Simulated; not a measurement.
TiSeS, 3 atoms in the cell. Symmetry: P3m1, No. 156, trigonal system. Conventional cell: a = 3.488 Å, b = 3.488 Å, c = 6.182 Å, α = 90.00°, β = 90.00°, γ = 120.00°. Se (site symmetry 3m) is surrounded by 3 Ti at 2.57 Å. Around Ti (site symmetry 3m) lie 3 S at 2.41 Å and 3 Se at 2.57 Å. S (site symmetry 3m) is surrounded by 3 Ti at 2.41 Å. The cell comes from a database or a generator and needn't be the stable form of this composition.

| Item | Value |
| --- | --- |
| Program | unnamed code |
| Task | density of states |
| Functional | PBEsol |
| Potentials or basis | built-in PAW |
| Cutoff | 420 eV (not typed: the program's choice for these potentials) |
| k mesh | 8 × 8 × 4 |
| Occupations | fermi-dirac, width 0.05 eV |
| Spin | no spin polarisation |

Potentials or basis: built-in PAW.

Launch:

```console
$ dft run input.yaml --threads 2 --pin off --max-ram 5632MiB --backend cpu --events-out ev --progress --plain --runs-dir out
```

Hardware: 2 threads of Arm Neoverse V2, with other jobs on the host.

Problem. Estimate the wall time of this run.

Solution. Run time: 6.2 s on 2 threads of Arm Neoverse V2, with other jobs on the host, peak memory 0.4 GiB. Counts: scf iterations 7, plane waves 1287, k points 35, bands 24.
